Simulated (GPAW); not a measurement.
The system is NbB2.

```
Nb B
1.0
     3.08600    0.00000    0.00000
    -1.54300    2.67255    0.00000
     0.00000    0.00000    3.30600
Nb B
1 2
Direct
  0.00000 0.00000 0.00000
  0.66667 0.33333 0.50000
  0.33333 0.66667 0.50000
```

Base run:

* Program: GPAW 26.7.0
* Functional: LDA
* Potentials or basis: the program's PAW data sets (release 1.2.1) made for this functional, other valence
* Cutoff: 800 eV
* Basis: pw
* k mesh: 10 × 10 × 8
* Occupations: fermi-dirac, width 0.05 eV
* Spin: no spin polarisation

Its results: pressure -1.2 GPa.

Problem. The run is repeated on the same cell with these changes: potentials or basis from the program's PAW data sets (release 1.2.1) made for this functional, other valence to PAW data sets generated in the run's folder for this functional; valence electrons from 11 to 19. What comes out?

Solution. Pressure -6.7 GPa.

Of two timed runs behind this (LDA band structure; inputs of 3 atoms), the shorter took 75 s of wall time and the longer 88 s, on one thread of Arm Neoverse V1. The hosts were shared with other jobs.
